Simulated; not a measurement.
MgS: the effect of functional

Crystal: MgS.

```
S Mg
1.0
     0.00000    2.77529    2.77529
     2.77529    0.00000    2.77529
     2.77529    2.77529    0.00000
S Mg
1 1
Direct
  0.25000 0.25000 0.25000
  0.00000 0.00000 0.00000
```

The cell comes from a database or a generator and needn't be the stable form of this composition.

The cell isn't the ideal one: volume scaled by 0.94.

Alike in all runs:

| Item | Value |
| --- | --- |
| Program | unnamed code |
| Task | single point |
| Potentials or basis | all-electron LAPW, scalar-relativistic |
| Basis error allowed | 0.001 eV/atom |
| k mesh | 8 × 8 × 8 |
| Occupations | fermi-dirac, width 0.05 eV |
| Spin | no spin polarisation |

```tsv
functional	cutoff	gap on the mesh (eV)	pressure (GPa)
LDA	218 eV (chosen from the basis error)	3.49	1.5
PBEsol	218 eV (chosen from the basis error)	3.59	3.5
r2SCAN	217 eV (chosen from the basis error)	?	?
```

**Question.** What does the run with functional r2SCAN give?

**Answer.** gap on the mesh 4.27 eV; pressure 4.0 GPa.

A k mesh can miss the band edges.

Wall time of the runs with 2 atoms in the input: LDA single point, 14 s; r2SCAN single point, 18 s; PBEsol single point, 19 s. They ran on one thread of Intel Xeon at 2.5 GHz (Skylake/Cascade Lake). The times give a sense of scale, and aren't a controlled comparison. The hosts were shared, so the times are rough. The program was a development build.
